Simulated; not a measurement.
# Strain response of CaPd₅

Theory: DFT PBEsol, scalar-relativistic, plane waves, PAW. (420 eV cutoff, 12×12×8 k-mesh, Gaussian smearing of 0.10 eV, no spin polarisation)

The relaxed crystal:

```
CELL_PARAMETERS angstrom
5.25998 0.00000 0.00000
-2.62999 4.55528 0.00000
0.00000 0.00000 4.38106
ATOMIC_POSITIONS crystal
Ca 0.00000 0.00000 0.00000
Pd 0.50000 0.00000 0.50000
Pd 0.50000 0.50000 0.50000
Pd 0.00000 0.50000 0.50000
Pd 0.33333 0.66667 0.00000
Pd 0.66667 0.33333 0.00000
```

Deformation: all cell vectors scaled alike, the atoms relaxed, all within the symmetry that the strain leaves. Energies are extrapolated to zero smearing.

| strain (%) | ΔE (meV/atom) | a (Å) | b (Å) | c (Å) |
| --- | --- | --- | --- | --- |
| -4.5 | 165.8 | 5.023 | 5.023 | 4.184 |
| -3.0 | 68.9 | 5.102 | 5.102 | 4.250 |
| -1.5 | 16.1 | 5.181 | 5.181 | 4.315 |
| +0.0 | 0.0 | 5.260 | 5.260 | 4.381 |
| +1.5 | 14.6 | 5.339 | 5.339 | 4.447 |
| +3.0 | 54.4 | 5.418 | 5.418 | 4.512 |
| +4.5 | 115.0 | 5.497 | 5.497 | 4.578 |

What stiffness (1/V) d²E/dε² at zero strain does a cubic fit over all points give?

A cubic fit gives (1/V) d²E/dε² = 1271 GPa at zero strain (nine times the bulk modulus at fixed shape).

Cost: 7 of the runs behind this (PBEsol single point; inputs of 6 atoms) took 27 to 43 s of wall time each (median 29 s), on one thread of Arm Neoverse V1 or Arm Neoverse V2. Launch command: `dft run input.yaml --threads 1 --pin off --max-ram 2560MiB --backend cpu --events-out ev --progress --plain --runs-dir out`. The hosts were shared, so the times are rough. The program was a development build.
